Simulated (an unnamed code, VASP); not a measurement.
## MgTe: VASP beside the unnamed code

```
CELL_PARAMETERS angstrom
0.00000 2.97240 2.97240
2.97240 0.00000 2.97240
2.97240 2.97240 0.00000
ATOMIC_POSITIONS crystal
Mg 0.98811 0.01189 0.00000
Te 0.50000 0.50000 0.50000
```

Change from the starting cell: all Mg atoms moved +0.050 Å, as atom 1 along Cartesian [1 -1 0].

Alike in both runs: task single point; functional PBEsol; k mesh 10 × 10 × 10; occupations gaussian, width 0.05 eV; no spin polarisation.

|  | VASP | unnamed code |
| --- | --- | --- |
| version | VASP 6.6.1 | unnamed code |
| potentials or method | VASP PAW PBE potentials, release 64 (Mg, Te) | scalar-relativistic, plane waves, PAW |
| plane-wave cutoff (eV) | 520 | 420 |
| valence electrons in the cell | 8 | 26 |

|  | VASP | unnamed code | unnamed code less VASP |
| --- | --- | --- | --- |
| gap on the k mesh at the Fermi level (eV) | 0.43 | 0.44 | +0.016 |
| least direct gap on the mesh (eV) | 2.12 | 2.12 | -0.001 |
| pressure (GPa) | -0.9 | -0.9 | 0.00 |
| largest component of the traceless stress (GPa) | 0.05 | 0.05 | 0.000 |
| rms of the force components (eV/Å) | 0.047 | 0.046 | -0.0008 |

Atom by atom the forces differ by 0.001 eV/Å (rms over components). With one functional, cell and mesh, what is left measures potentials, basis and numerics. The two sets of potentials don't hold the same shells in valence.

Caveats: the PAW data sets were made with another functional, which shifts forces and pressure a little (VASP); spin-orbit coupling is left out, which moves the levels of the heavy elements. A k mesh can miss the band edges.
